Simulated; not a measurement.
# ThSiO4

Level of theory: DFT, PBE, scalar-relativistic, no spin polarisation; plane waves to 420 eV with PAW datasets, Γ-centred 4×4×4 mesh, 0.05 eV Gaussian smearing. The datasets are the program's generated set soft_2.

```yaml
crystal:
  lattice:
    - [6.55065, 0.00000, 0.02018]
    - [0.00000, 7.02336, 0.00000]
    - [-4.76965, 0.00000, 6.59583]
  atoms:
    - { symbol: Th, position: [0.81197, 0.15288, 0.71570] }
    - { symbol: Th, position: [0.18803, 0.65288, 0.78430] }
    - { symbol: Th, position: [0.18803, 0.84712, 0.28430] }
    - { symbol: Th, position: [0.81197, 0.34712, 0.21570] }
    - { symbol: Si, position: [0.30891, 0.16143, 0.69822] }
    - { symbol: Si, position: [0.69109, 0.66143, 0.80178] }
    - { symbol: Si, position: [0.69109, 0.83857, 0.30178] }
    - { symbol: Si, position: [0.30891, 0.33857, 0.19822] }
    - { symbol: O, position: [0.10786, 0.33940, 0.61162] }
    - { symbol: O, position: [0.89214, 0.83940, 0.88838] }
    - { symbol: O, position: [0.89214, 0.66060, 0.38838] }
    - { symbol: O, position: [0.10786, 0.16060, 0.11162] }
    - { symbol: O, position: [0.34852, 0.10326, 0.52298] }
    - { symbol: O, position: [0.65148, 0.60326, 0.97702] }
    - { symbol: O, position: [0.65148, 0.89674, 0.47702] }
    - { symbol: O, position: [0.34852, 0.39674, 0.02298] }
    - { symbol: O, position: [0.60086, 0.21231, 0.88080] }
    - { symbol: O, position: [0.39914, 0.71231, 0.61920] }
    - { symbol: O, position: [0.39914, 0.78769, 0.11920] }
    - { symbol: O, position: [0.60086, 0.28769, 0.38080] }
    - { symbol: O, position: [0.82693, 0.49709, 0.75266] }
    - { symbol: O, position: [0.17307, 0.99709, 0.74734] }
    - { symbol: O, position: [0.17307, 0.50291, 0.24734] }
    - { symbol: O, position: [0.82693, 0.00291, 0.25266] }
```

The chain of runs began from a cell as deposited in COD, expanded in volume.

Path: Γ–Z–D–B–Γ–A–E–Z–C2–Y2–Γ, with Γ = (0.000, 0.000, 0.000), Z = (0.000, 0.500, 0.000), D = (0.000, 0.500, 0.500), B = (0.000, 0.000, 0.500), A = (-0.500, 0.000, 0.500), E = (-0.500, 0.500, 0.500), C2 = (-0.500, 0.500, 0.000), Y2 = (-0.500, 0.000, 0.000) in reciprocal vectors of the calculation's cell.

Bands as a text map, energy in eV from the Fermi level (dashes), each leg drawn with the same width:
```
  4.86 |***** ***  **** *************  **** ***************
  4.57 |***************************************************
  4.29 |   ***************    ******    *****************  
  4.00 |*****            ***** *                 **********
  3.71 |  *               *   *                          * 
  3.43 |**                 ***                            *
  3.14 |***************************************************
  2.86 |***************************************************
  2.57 |***************************************************
  2.29 |***              ***************                ***
  2.00 |                                                   
  1.71 |                                                   
  1.43 |                                                   
  1.14 |                                                   
  0.86 |                                                   
  0.57 |                                                   
  0.29 |                                                   
  0.00 |---------------------------------------------------
 -0.29 |                                                   
 -0.57 |                                                   
 -0.86 |                                                   
 -1.14 |                                                   
 -1.43 |                                                   
 -1.71 |                                                   
 -2.00 |                                                   
 -2.29 |                                            ****   
 -2.57 |**********************************************  ***
 -2.86 |**************************************  ***********
        Γ    Z    D    B    Γ    A    E    Z    C    Y    Γ
```

(1) By these bands, is it a metal or an insulator, and if it has a gap, where are the band edges on this path?

Answer:

(1) An insulator with a gap of 4.69 eV on the path, the valence band topping at Y2 and the conduction band bottoming between Γ and A; the smallest direct gap is 4.79 eV.

Within 0.6 eV of the edges the projected states are 94 % O 2p at the top of the valence band and 92 % Th 5f at the bottom of the conduction band. Crossing the gap moves an electron from the anion's filled p shell to the metal's empty orbitals, as in ionic insulators.

Run time: 2.3 min on 8 threads of Arm Neoverse N1 (shared host), peak memory 3.7 GiB.

Semilocal functionals underestimate band gaps, commonly by a third or more. No spin–orbit coupling, a notable omission for heavy elements.
